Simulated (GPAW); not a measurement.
Crystal: CuPd.

```
CELL_PARAMETERS angstrom
1.51733 -2.19697 0.00000
1.51733 2.19697 0.00000
0.00000 0.00000 4.18800
ATOMIC_POSITIONS crystal
Pd 0.50000 0.50000 0.50000
Cu 0.00000 0.00000 0.00000
```

The cell comes from a database or a generator and needn't be the stable form of this composition.

```yaml
Program: GPAW 26.7.0
Task: relaxation of cell and atoms
Functional: PBEsol
Dispersion: D3
Potentials_or_basis: PAW data sets generated in the run's folder for this functional
Cutoff: 600 eV
Basis: pw
k_mesh: 8 × 8 × 5
Occupations: fermi-dirac, width 0.05 eV
Spin: no spin polarisation
```

At the start: pressure -11.8 GPa; volume 13.96 Å³/atom.

Task: Where does the relaxation end?

Result: Over 14 steps the energy falls by 64.5 meV/atom and the volume is 12.91 Å³/atom (-7.6 %); space group Cmmm (No. 65, to 0.05 Å).

Step by step:
```csv
step,energy change (eV),largest force (eV/Å),pressure (GPa),volume (Å³)
1,0.0000,0.0000,-11.78,27.92
2,-0.0399,0.0000,-9.01,27.31
3,-0.0853,0.0000,1.79,25.55
4,-0.0871,0.0000,0.09,25.79
5,-0.0881,0.0000,-0.22,25.83
6,-0.1066,0.0000,-4.24,26.43
7,-0.0176,0.0000,-7.12,27.25
8,-0.1177,0.0000,-3.57,26.32
9,-0.1232,0.0000,-2.85,26.22
10,-0.1282,0.0000,-0.14,25.86
11,-0.1289,0.0000,-0.23,25.86
12,-0.1290,0.0000,-0.03,25.83
13,-0.1290,0.0000,0.11,25.81
14,-0.1290,0.0000,0.10,25.81
```

Final structure:
```cif
data_structure
_symmetry_space_group_name_H-M 'P 1'
_symmetry_Int_Tables_number 1
_cell_length_a 2.6003
_cell_length_b 2.6003
_cell_length_c 4.3005
_cell_angle_alpha 90.000
_cell_angle_beta 90.000
_cell_angle_gamma 117.422
_cell_volume 25.81
loop_
_atom_site_label
_atom_site_type_symbol
_atom_site_fract_x
_atom_site_fract_y
_atom_site_fract_z
_atom_site_occupancy
Pd1 Pd 0.50000 0.50000 0.50000 1
Cu1 Cu 0.00000 0.00000 0.00000 1
```

Caveat: with these Cu and Au data sets, volumes or pressures lay over 1.5 % or 2 GPa off other programs in two to four cells of ten; the real-space grid changes only in steps as the cell moves; pairwise dispersion overbinds metals, which lowers pressure and volume.

The PBEsol+D3 cell relaxation behind this (2 atoms in its input) took 4.5 min of wall time on one thread of Arm Neoverse V2. The host was shared, so the time is rough.
